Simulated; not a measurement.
The system is SrMg2Bi2.

```
CELL_PARAMETERS angstrom
4.82971 0.00000 0.00000
-2.41486 4.18265 0.00000
0.00000 0.00000 7.98289
ATOMIC_POSITIONS crystal
Bi 0.33333 0.66667 0.25327
Bi 0.66667 0.33333 0.74673
Sr 0.00000 0.00000 0.00000
Mg 0.33333 0.66667 0.62496
Mg 0.66667 0.33333 0.37504
```

The cell comes from a database or a generator and needn't be the stable form of this composition.

* Program: an electronic-structure code
* Task: single point
* Functional: PBE
* Potentials or basis: built-in PAW
* Cutoff: 420 eV (not typed: the program's choice for these potentials)
* k mesh: 7 × 7 × 4
* Occupations: fermi-dirac, width 0.05 eV
* Spin: no spin polarisation

On this cell: pressure 0.5 GPa; largest force 0.067 eV/Å; band gap on the k mesh 0.48 eV, direct.

The same run follows on a disturbed copy (atoms moved at random, drawn with an rms of 0.05 Å):

```xyz
5
Lattice="4.8297 0.0000 0.0000 -2.4149 4.1827 0.0000 0.0000 0.0000 7.9829" Properties=species:S:1:pos:R:3 pbc="T T T"
Bi    0.0012    2.7773    2.0981
Bi    2.4414    1.4410    5.9747
Sr   -0.0056   -0.0149   -0.0272
Mg    0.0419    2.7269    5.0001
Mg    2.4235    1.3859    2.9842
```

Q: What changes?

A: The energy moves by +7.8 meV/atom; pressure 0.8 GPa; largest force 0.422 eV/Å; band gap on the k mesh 0.48 eV, direct.

Forces in eV/Å, atoms in the order of the input:
```
Bi   0.024  0.014 -0.421
Bi   0.014 -0.354  0.072
Sr   0.043  0.074  0.171
Mg  -0.070  0.289  0.110
Mg  -0.011 -0.023  0.068
```

Stress tensor (GPa, compression positive):
```
 0.85 -0.05  0.04
-0.05  0.46 -0.08
 0.04 -0.08  0.97
```

Caveats: odd divisions of the mesh miss points on the zone boundary, where band edges often lie, so the gap on the mesh can be too wide; spin-orbit coupling is left out, which as a rule narrows the gap of such compounds by several tenths of an eV.

A k mesh can miss the band edges.

Time and hardware: of two timed runs behind this (PBE single point; inputs of 5 atoms), the shorter took 4 s of wall time and the longer 32 s, on 2 threads of Arm Neoverse V1. Launch command: `dft run input.yaml --threads 2 --pin off --max-ram 5120MiB --backend cpu --events-out ev --progress --plain --runs-dir out`. The hosts were shared with other jobs. The program was a development build.
